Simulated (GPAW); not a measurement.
Here is a GPAW 26.7.0 calculation.

Contents of run.py:

```python
from ase.dft.bandgap import bandgap
from ase.io import read, write
from ase.units import GPa
from gpaw import GPAW, PW, setup_paths

setup_paths.insert(0, '.')

atoms = read('TiS.xyz')

calc = GPAW(mode=PW(600),
            xc='PBEsol',
            kpts={'size': (9, 9, 8), 'gamma': True},
            occupations={'name': 'methfessel-paxton', 'order': 0, 'width': 0.1},
            nbands=19,
            convergence={'density': 1e-05, 'energy': 1e-05},
            maxiter=150,
            txt='gpaw.txt')
atoms.calc = calc
energy = atoms.get_potential_energy()
forces = atoms.get_forces()
stress = atoms.get_stress()
calc.write('gs.gpw')
write('result.traj', atoms)
print(f'Energy: {energy:.6f} eV')
print('Forces (eV/A):')
print(forces.round(4))
print('Stress (GPa):', (stress / GPa).round(3))
print('Fermi level:', round(calc.get_fermi_level(), 4), 'eV')
print(f'Gap: {bandgap(calc)[0]:.4f} eV, direct: {bandgap(calc, direct=True)[0]:.4f} eV')
```

The input TiS.xyz:

```xyz
2
Lattice="3.2671707815 0.0000000000 0.0000000000 -1.6335853908 2.8294528953 0.0000000000 0.0000000000 0.0000000000 3.2170621100" Properties=species:S:1:pos:R:3 pbc="T T T"
Ti     1.6335853909      0.9431509650      0.0000000000
S      0.0000000000      0.0000000000      1.6085310550
```

Potentials or basis: PAW data sets generated in the run's folder for this functional, pw.

The run is started by

```sh
$ gpaw-setup -f PBEsol S Ti
$ OMP_NUM_THREADS=1 python run.py
```

Task: Predict the band gap on the k mesh.

Result: None (metal or under the smearing width).

Task: What does it give for the pressure?

Result: -5.4 GPa.

Stress tensor (GPa, compression positive):
```
-5.15  0.00  0.00
 0.00 -5.15  0.00
 0.00  0.00 -5.88
```

Timing: the PBEsol single point behind this (2 atoms in its input) took 32 s of wall time on one thread of Arm Neoverse N1. The host was shared with other jobs, which can slow a run.
